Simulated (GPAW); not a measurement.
# InP (F-43m) in GPAW: notebook, part 2 of 2

GPAW 26.7.0. Earlier steps stand in the parts before.

**4. Relaxation of cell and atoms, BLYP+D3(BJ)**

Input file run.py:

```python
from ase import Atoms
from ase.calculators.mixing import SumCalculator
from ase.filters import FrechetCellFilter
from ase.io import write
from ase.optimize import BFGS
from dftd3.ase import DFTD3
from gpaw import GPAW, PW, setup_paths

setup_paths.insert(0, '.')

atoms = Atoms(['In', 'P'],
              cell=[[0.0, 2.9305, 2.9305],
                    [2.9305, 0.0, 2.9305],
                    [2.9305, 2.9305, 0.0]],
              scaled_positions=[[0.0, 0.0, 0.0],
                                [0.75, 0.75, 0.75]],
              pbc=True)

calc = GPAW(mode=PW(600),
            xc='BLYP',
            kpts={'size': (8, 8, 8), 'gamma': True},
            occupations={'name': 'fermi-dirac', 'width': 0.05},
            nbands=18,
            convergence={'density': 1e-05, 'forces': 0.0001},
            eigensolver='davidson',
            maxiter=150,
            txt='gpaw.txt')
atoms.calc = SumCalculator([calc, DFTD3(method='blyp', damping='d3bj')])
opt = BFGS(FrechetCellFilter(atoms), trajectory='relax.traj', logfile='-')
done = opt.run(fmax=0.02, steps=40)
calc.write('gs.gpw')
write('result.traj', atoms)
print('Converged:', done)
print('Cell:', atoms.cell.cellpar().round(4))
print('Volume:', round(atoms.get_volume(), 4))
print(atoms.get_scaled_positions().round(5))
```

Potentials or basis: PAW data sets generated in the run's folder for this functional, pw.

Launch:

```bash
gpaw-setup -f BLYP In P
OMP_NUM_THREADS=1 python run.py
```

gpaw.txt:

```text
__  _  _
 | _ |_)|_||  |
 |__||  | ||/\| - 26.7.0

Input parameters:
  mode=PW(ecut=600.0),
  convergence={'density': 1e-05, 'forces': 0.0001},
  eigensolver=Davidson(niter=2),
  kpts=MonkhorstPack(size=(8, 8, 8), gamma=True),
  maxiter=150,
  nbands=18,
  occupations=Occupations(name='fermi-dirac', width=0.05),
  xc=XC(name='BLYP')

Diagonalizing LCAO Hamiltonian
Converting LCAO to pw mode

                     P

       In

Atoms  # Å, Bohr magnetons
|   | symbol |        x |        y |        z |    initial magnetic moments |
|---|--------|----------|----------|----------|-----------------------------|
| 0 |     In | 0.000000 | 0.000000 | 0.000000 | ( 0.0000,  0.0000,  0.0000) |
| 1 |      P | 4.395750 | 4.395750 | 4.395750 | ( 0.0000,  0.0000,  0.0000) |

Unit cell  # Å
| periodic |        x |        y |        z |  lengths |    angles |
|----------|----------|----------|----------|----------|-----------|
|      yes | 0.000000 | 2.930500 | 2.930500 | 4.144353 | 60.000000 |
|      yes | 2.930500 | 0.000000 | 2.930500 | 4.144353 | 60.000000 |
|      yes | 2.930500 | 2.930500 | 0.000000 | 4.144353 | 60.000000 |

Number of symmetries: 24
Symmetry operations  # r_c * U_cc + t_c -> r_c
|    | kind |            matrix            |
|----|------|------------------------------|
|  0 |  E   |  1, 0, 0,  0, 1, 0,  0, 0, 1 |
|  1 |  σ   |  1, 0, 0,  0, 0, 1,  0, 1, 0 |
|  2 |  σ   |  1, 0,-1,  0, 1,-1,  0, 0,-1 |
|  3 |  C3  |  1, 0,-1,  0, 0,-1,  0, 1,-1 |
|  4 |  C3  |  1,-1, 0,  0,-1, 1,  0,-1, 0 |
|  5 |  σ   |  1,-1, 0,  0,-1, 0,  0,-1, 1 |
|  6 |  σ   |  0, 1, 0,  1, 0, 0,  0, 0, 1 |
|  7 |  C3  |  0, 1, 0,  0, 0, 1,  1, 0, 0 |
|  8 |  C2  |  0, 1,-1,  1, 0,-1,  0, 0,-1 |
[... 149 lines left out ...]
SCF iterations
|iter     | |      energy | eigst |  dens |force |
|---------|-|-------------|-------|-------|------|
|iter:   1| |   -7.639287 | -0.22 |       |      |
|iter:   2| |   -7.551699 | -1.93 | -1.09 |      |
|iter:   3| |   -7.229181 | -1.70 | -1.13 |      |
|iter:   4| |   -7.227771 | -3.13 | -1.75 |      |
|iter:   5| |   -7.228109c| -3.82 | -2.19 |      |
|iter:   6| |   -7.228193c| -4.52 | -2.91 |      |
|iter:   7| |   -7.228203c| -5.40 | -3.53 |      |
|iter:   8| |   -7.228204c| -6.17 | -4.36 |      |
[... 90 lines left out ...]
|  5 |  σ   |  1,-1, 0,  0,-1, 0,  0,-1, 1 |
|  6 |  σ   |  0, 1, 0,  1, 0, 0,  0, 0, 1 |
|  7 |  C3  |  0, 1, 0,  0, 0, 1,  1, 0, 0 |
|  8 |  C2  |  0, 1,-1,  1, 0,-1,  0, 0,-1 |
[... 149 lines left out ...]
SCF iterations
|iter     | |      energy | eigst |  dens |force |
|---------|-|-------------|-------|-------|------|
|iter:   1| |   -7.237178 |       |       |      |
|iter:   2| |   -7.237066 | -5.23 | -2.60 |      |
|iter:   3| |   -7.236512c| -4.52 | -2.63 |      |
|iter:   4| |   -7.236502c| -5.93 | -3.40 |      |
|iter:   5| |   -7.236507c| -5.81 | -3.67 |      |
|iter:   6| |   -7.236508c| -6.61 | -4.34 |      |
|iter:   7| |   -7.236508c| -7.54c| -5.11c|      |
|iter:   8| |   -7.236508c| -8.43c| -5.43c|-15.85c|
[... 46 lines left out ...]
Stress tensor  # eV/Ang^3
|         x |         y |         z |
|-----------|-----------|-----------|
| -0.037969 |  0.000000 | -0.000000 |
|  0.000000 | -0.037969 |  0.000000 |
| -0.000000 |  0.000000 | -0.037969 |

Forces  # eV/Ang
|       x |        y |       z |
|---------|----------|---------|
| 0.00000 |  0.00000 | 0.00000 |  # In   0
| 0.00000 | -0.00000 | 0.00000 |  # P    1

Interpolating wave functions to new cell

                     P

       In

Atoms  # Å, Bohr magnetons
|   | symbol |        x |         y |         z |    initial magnetic moments |
|---|--------|----------|-----------|-----------|-----------------------------|
| 0 |     In | 0.000000 | -0.000000 | -0.000000 | ( 0.0000,  0.0000,  0.0000) |
| 1 |      P | 4.423240 |  4.423240 |  4.423240 | ( 0.0000,  0.0000,  0.0000) |

Unit cell  # Å
| periodic |        x |         y |        z |  lengths |    angles |
|----------|----------|-----------|----------|----------|-----------|
|      yes | 0.000000 |  2.948826 | 2.948826 | 4.170270 | 60.000000 |
|      yes | 2.948826 | -0.000000 | 2.948826 | 4.170270 | 60.000000 |
|      yes | 2.948826 |  2.948826 | 0.000000 | 4.170270 | 60.000000 |

Number of symmetries: 24
Symmetry operations  # r_c * U_cc + t_c -> r_c
|    | kind |            matrix            |
|----|------|------------------------------|
|  0 |  E   |  1, 0, 0,  0, 1, 0,  0, 0, 1 |
|  1 |  σ   |  1, 0, 0,  0, 0, 1,  0, 1, 0 |
|  2 |  σ   |  1, 0,-1,  0, 1,-1,  0, 0,-1 |
|  3 |  C3  |  1, 0,-1,  0, 0,-1,  0, 1,-1 |
|  4 |  C3  |  1,-1, 0,  0,-1, 1,  0,-1, 0 |
|  5 |  σ   |  1,-1, 0,  0,-1, 0,  0,-1, 1 |
|  6 |  σ   |  0, 1, 0,  1, 0, 0,  0, 0, 1 |
|  7 |  C3  |  0, 1, 0,  0, 0, 1,  1, 0, 0 |
|  8 |  C2  |  0, 1,-1,  1, 0,-1,  0, 0,-1 |
[... 149 lines left out ...]
SCF iterations
|iter     | |      energy | eigst |  dens |force |
|---------|-|-------------|-------|-------|------|
|iter:   1| |   -7.270206 |       |       |      |
|iter:   2| |   -7.268859 | -4.28 | -2.06 |      |
|iter:   3| |   -7.262208c| -3.45 | -2.09 |      |
|iter:   4| |   -7.262116c| -4.86 | -2.87 |      |
|iter:   5| |   -7.262171c| -4.73 | -3.13 |      |
|iter:   6| |   -7.262177c| -5.60 | -3.86 |      |
|iter:   7| |   -7.262177c| -6.49 | -4.59 |      |
|iter:   8| |   -7.262177c| -7.37 | -4.89 |      |
|iter:   9| |   -7.262177c| -8.31c| -5.35c|      |
|iter:  10| |   -7.262177c| -9.11c| -6.17c|-15.91c|
[... 46 lines left out ...]
Stress tensor  # eV/Ang^3
|         x |         y |         z |
|-----------|-----------|-----------|
| -0.031170 |  0.000000 | -0.000000 |
|  0.000000 | -0.031170 | -0.000000 |
| -0.000000 | -0.000000 | -0.031170 |

Forces  # eV/Ang
|        x |       y |        z |
|----------|---------|----------|
| -0.00000 | 0.00000 | -0.00000 |  # In   0
|  0.00000 | 0.00000 |  0.00000 |  # P    1

# Writing to gs.gpw (mode='')
```

Hardware: 1 thread of Arm Neoverse V1, shared host.

Results:

```yaml
Free_energy: -8.6625 eV
Relaxed_volume: 25.64 Å³/atom
Relaxed_cell: a = 4.170 Å, b = 4.170 Å, c = 4.170 Å, α = 60.00°, β = 60.00°, γ = 60.00°
Space_group_after_relaxing_to_0.05_Å: F-43m (No. 216)
Energy_gained_by_relaxing: 1.9 meV/atom
Ionic_steps: 3
Pressure_after_relaxing: 0.0 GPa
Band_gap_on_the_k_mesh: 0.49 eV, direct
Dispersion_energy_per_atom: -0.700 eV
```

The path:
| step | energy change (eV) | largest force (eV/Å) | pressure (GPa) | volume (Å³) |
| --- | --- | --- | --- | --- |
| 1 | 0.0000 | 0.0000 | 1.25 | 50.33 |
| 2 | -0.0015 | 0.0000 | 0.96 | 50.54 |
| 3 | -0.0039 | 0.0000 | 0.02 | 51.28 |

Final structure:
```
In P
1.0
     0.00000    2.94883    2.94883
     2.94883    0.00000    2.94883
     2.94883    2.94883    0.00000
In P
1 1
Direct
  0.00000 0.00000 0.00000
  0.75000 0.75000 0.75000
```

Caveat: the real-space grid changes only in steps as the cell moves; spin-orbit coupling is left out, which moves the levels of the heavy elements. Zero-point motion and thermal expansion aren't in these numbers.

**5. Overview**

```csv
level,potentials or basis,cell,optimizer,fmax,max steps,target pressure,eigensolver,gap on the mesh (eV),pressure (GPa),relaxed volume (Å³/atom)
revPBE+D3(BJ),"the program's PAW data sets (release 1.2.1) made for this functional, pw",relaxed to -2 GPa,FIRE,0.01 eV/Å,100,-2 GPa,-,0.62,-2.1,-
revPBE+D4,"the program's PAW data sets (release 1.2.1) made for this functional, pw",relaxed,FIRE,0.01 eV/Å,60,-,-,0.77,-0.1,25.36
BLYP+D3(BJ),"PAW data sets generated in the run's folder for this functional, pw",relaxed,BFGS,0.02 eV/Å,40,-,davidson,0.49,0.0,25.64
```

Alike in all rows: task relaxation of cell and atoms; no spin polarisation; k mesh 8 × 8 × 8; cutoff (eV) 600; smearing fermi-dirac 0.05 eV.

Caveats: the real-space grid changes only in steps as the cell moves; spin-orbit coupling is left out, which moves the levels of the heavy elements.

Total energies depend on the potentials used, so only differences within one code and one set of settings carry meaning.
